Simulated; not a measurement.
HfGe2:

```xyz
6
Lattice="1.9077 -7.5020 0.0000 1.9077 7.5020 0.0000 0.0000 0.0000 3.7798" Properties=species:S:1:pos:R:3 pbc="T T T"
Hf    1.9077    5.9116    0.9449
Hf    1.9077   -5.9116    2.8348
Ge    1.9077    0.8852    0.9449
Ge    1.9077   -0.8852    2.8348
Ge    1.9077   -3.7510    0.9449
Ge    1.9077    3.7510    2.8348
```

```yaml
Program: an electronic-structure code
Task: single point
Functional: PBE
Potentials_or_basis: built-in PAW
Cutoff: "420 eV (not typed: the program's choice for these potentials)"
k_mesh: 7 × 7 × 7
Occupations: fermi-dirac, width 0.05 eV
Spin: no spin polarisation
```

On this cell: pressure 0.9 GPa; largest force 0.226 eV/Å; band gap on the k mesh none (metal or under the smearing width).

The same run follows on a disturbed copy (atoms moved at random, drawn with an rms of 0.05 Å):

```xyz
6
Lattice="1.9077 -7.5020 0.0000 1.9077 7.5020 0.0000 0.0000 0.0000 3.7798" Properties=species:S:1:pos:R:3 pbc="T T T"
Hf    1.9052    5.9135    0.9330
Hf    1.9300   -5.8765    2.8318
Ge    1.9174    0.8831    0.9163
Ge    1.8880   -0.8341    2.7861
Ge    1.9319   -3.7068    0.9432
Ge    1.9695    3.7764    2.7965
```

Problem. What does the disturbed cell give?

Solution. The energy (extrapolated to zero smearing) moves by +7.4 meV/atom; pressure 1.1 GPa; largest force 0.570 eV/Å; band gap on the k mesh none (metal or under the smearing width).

Forces on the atoms (eV/Å):
```
Hf  -0.016  0.379 -0.280
Hf  -0.079 -0.166 -0.185
Ge   0.109  0.469  0.106
Ge   0.146 -0.455  0.311
Ge   0.056 -0.161 -0.129
Ge  -0.216 -0.066  0.177
```

Stress tensor (GPa, compression positive):
```
 0.30  0.12 -0.02
 0.12  1.97 -0.04
-0.02 -0.04  1.16
```

Of two timed runs behind this (PBE single point; inputs of 6 atoms), the shorter took 17 s of wall time and the longer 77 s, on 2 threads of Intel Xeon at 2.7 GHz. Launch command: `dft run input.yaml --threads 2 --pin off --max-ram 5120MiB --backend cpu --events-out ev --progress --plain --runs-dir out`. The hosts were shared with other jobs. The program was a development build.
